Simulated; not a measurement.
The system is LuSi2Rh2.

```xyz
5
Lattice="-2.0025 2.0025 4.9150 2.0025 -2.0025 4.9150 2.0025 2.0025 -4.9150" Properties=species:S:1:pos:R:3 pbc="T T T"
Lu    0.0000    0.0000    0.0000
Rh    2.0025    0.0000    2.4575
Rh    0.0000    2.0025    2.4575
Si    0.0000    0.0000    6.2715
Si    0.0000    0.0000    3.5585
```

* Program: an electronic-structure code
* Task: relaxation of cell and atoms
* Functional: PBEsol
* Dispersion: D3(BJ)
* Potentials or basis: built-in PAW
* Cutoff: 420 eV (not typed: the program's choice for these potentials)
* k mesh: 9 × 9 × 9
* Occupations: fermi-dirac, width 0.05 eV
* Spin: no spin polarisation

At the start: volume 15.77 Å³/atom.

Task: Where does the relaxation end?

Result: It ends after 6 steps and the volume is 15.15 Å³/atom (-3.9 %); space group I4/mmm (No. 139, to 0.05 Å).

Step by step:
```
step  energy change (eV)  largest force (eV/Å)  volume (Å³)
   1              0.0000                3.2015        78.84
   2             -0.6031                0.2599        73.32
   3             -0.6329                0.1010        77.39
   4             -0.6575                0.0507        75.86
   5             -0.6578                0.0029        75.74
   6             -0.6564                0.0025        75.74
```

Final structure:
```
CELL_PARAMETERS angstrom
-1.97272 1.97272 4.86590
1.97272 -1.97272 4.86590
1.97272 1.97272 -4.86590
ATOMIC_POSITIONS crystal
Lu 0.00000 0.00000 0.00000
Rh 0.25000 0.75000 0.50000
Rh 0.75000 0.25000 0.50000
Si 0.61943 0.61943 0.00000
Si 0.38057 0.38057 0.00000
```

Caveat: the plane-wave basis is chosen anew once the cell has moved, so the energies of steps on either side of that aren't comparable; pairwise dispersion overbinds metals, which lowers pressure and volume; the PAW data sets come from PBE, with cores solved anew for the run's functional, which leaves a small shift of forces and pressure.

Time and hardware: the PBEsol+D3(BJ) cell relaxation behind this (5 atoms in its input) took 30 s on 2 threads of Intel Xeon 6975P-C (Granite Rapids), with a peak memory of 0.59 GiB. Command: `dft run input.yaml --threads 2 --pin off --max-ram 5632MiB --backend cpu --events-out ev --progress --plain --runs-dir out`. The host was shared, so the time is rough. The program was a development build.
